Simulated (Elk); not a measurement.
An Elk run on CuPd with settings drawn from a wide range, so not all are converged; totals and levels move with the basis, and no second program has checked them. Method: Elk 11.2.3 with local patches, DFT, PBE, all-electron APW+lo, Dirac cores, scalar-relativistic bands. Elk's input is in atomic units.

Command: `OMP_NUM_THREADS=1 elk` The run took 41 s on 1 thread of Arm Neoverse N1, with other jobs on the host, peak memory 0.05 GiB.

```
tasks
  0
  110
  115
  195

xctype
  20

rgkmax
  7

gmaxvr
  12

lmaxapw
  8

lmaxo
  8

lmaxi
  4

nrmtscf
  1.5

nempty
  12

epspot
  1e-07

epsengy
  1e-05

maxscl
  60

swidth
  0.001

stype
  1

lradstp
  4

mixtype
  1

hmaxvr
  4

nxoapwlo
  1

tforce
  .true.

autolinengy
  .true.

sppath
  './'

avec
  5.55605242233 0.00000000000 0.00000000000
  0.00000000000 5.55605242233 0.00000000000
  0.00000000000 0.00000000000 5.55605242233

atoms
  2
  'Cu.in'
  1
  0.000000000000 0.000000000000 0.000000000000   0.000 0.000 0.000
  'Pd.in'
  1
  0.500000000000 0.500000000000 0.500000000000   0.000 0.000 0.000

ngridk
  6 6 6
```

Muffin-tin radii in the species files: Pd 2.21, Cu 2.04 bohr.

Structure from Materials Project entry mp-1018029 (possibly hypothetical), not relaxed further. The listed cell was then made from it by scaling, straining or moving an atom.

Spin polarisation is left out, and whether a magnetic state lies lower isn't shown here.

Q: What does the run give?

A: It converged; total energy -6702.0400 Ha, charge error 0.0010 e; sphere charges Cu1 27.46, Pd2 44.05 e; gap none; Cu1 core levels 1s 8846.4, 2s 1059.8, 2p1/2 928.1, 2p3/2 907.6, 3s 112.2 eV below the Fermi level; 37 SCF iterations.
